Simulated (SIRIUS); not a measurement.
# HfS2 under changes of volume

One of the cells (23.620 Å³/atom); the others are scaled copies at fixed shape and fractional positions:

```
Hf S
1.0
     3.66377    0.00000    0.00000
    -1.83188    3.17292    0.00000
     0.00000    0.00000    6.09567
Hf S
1 2
Direct
  0.00000 0.00000 0.00000
  0.33333 0.66667 0.23605
  0.66667 0.33333 0.76395
```

The cell is a database's computed one.

```yaml
Program: SIRIUS 7.12.0
Functional: PBE
Potentials_or_basis: all-electron FP-LAPW
Cutoff: 187 eV
Basis: apw+lo standard
k_mesh: 8 × 8 × 5
Occupations: fermi-dirac, width 0.05 eV
Spin: no spin polarisation
```

```csv
volume (Å³/atom),energy over the lowest point (meV/atom),gap on the mesh (eV)
21.768,47.17,1.12
22.231,?,?
22.694,10.95,1.18
23.620,0.00,1.22
24.084,2.41,1.24
24.547,9.46,1.25
```

**Question.** What does the run at 22.231 Å³/atom give?

**Answer.** Energy over the lowest point 25.64 meV/atom; gap on the mesh 1.15 eV.

Worked out: A Birch-Murnaghan fit of order 3 (a polynomial in V^(-2/3)) to the other rows has its minimum at 23.62 Å³/atom with B0 = V·E''(V) = 90 GPa and B' = 4.4 at fixed shape and positions, which overstates the stiffness. It gives 25.56 meV/atom at 22.231 Å³/atom, against the run's 25.64. A straight line through the other rows of the gap, of slope 1.09 eV per unit of ln V, gives 1.15 eV, against the run's 1.15.

Energies are extrapolated to zero smearing.

Caveats: spin-orbit coupling is left out, which moves the levels of the heavy elements; an odd mesh through Γ misses points on the zone boundary, where band edges often lie; this functional lacks dispersion, which binds the layers, so the pressure and a relaxed spacing across them are unreliable.

Timing: 6 timed runs behind this (PBE equation of state; inputs of 3 atoms) took 2.6 to 3.2 min of wall time each (median 2.9 min), on one thread of Arm Neoverse V2. The hosts were shared with other jobs.
